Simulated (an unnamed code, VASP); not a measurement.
## One calculation of AlPt, two programs

```
Pt Al
1.0
     3.09155    0.00000    0.00000
     0.00000    3.09155    0.00000
     0.00000    0.00000    3.09155
Pt Al
1 1
Direct
  0.50000 0.50000 0.50000
  0.00000 0.00000 0.00000
```

Measurements of this composition are mostly on another form, of space group No. 198.

Alike in both runs: task single point; functional PBEsol; k mesh 9 × 9 × 9; occupations fermi-dirac, width 0.05 eV; no spin polarisation.

|  | VASP | unnamed code |
| --- | --- | --- |
| version | VASP 6.6.1 | unnamed code |
| potentials or method | VASP PAW PBE potentials, release 64 (Pt, Al) | unnamed-code PAW |
| plane-wave cutoff (eV) | 520 | 420 |
| valence electrons in the cell | 13 | 21 |

|  | VASP | unnamed code | unnamed code less VASP |
| --- | --- | --- | --- |
| gap on the k mesh at the Fermi level (eV) | none | none | - |
| pressure (GPa) | -5.8 | -5.8 | +0.09 |

A gap of «none» marks a metal or a gap that the smearing closes. The two sets of potentials don't hold the same shells in valence.

Caveats: the PAW data sets were made with another functional, which shifts forces and pressure a little (VASP); the PAW data sets come from PBE, with cores solved anew for the run's functional, which leaves a small shift of forces and pressure (unnamed code). The runs have no spin-orbit coupling, so splittings on Pt are missing.

Run times:

|  | VASP | unnamed code |
| --- | --- | --- |
| wall time | not given | 1.9 s |
| run on | 1 core | 1 thread |
| processor | AMD EPYC 9R45 (Zen 5) | Intel Xeon at 2.3 GHz |
| launch command | `mpirun -np 1 vasp_std > vasp.out` | `dft run input.yaml --threads 1 --pin off --max-ram 3584MiB --backend cpu --events-out ev --progress --plain --runs-dir out` |

Each run was timed once on a host shared with other jobs, which can slow it. A run may also have computed things that aren't shown. The unnamed code was a development build.
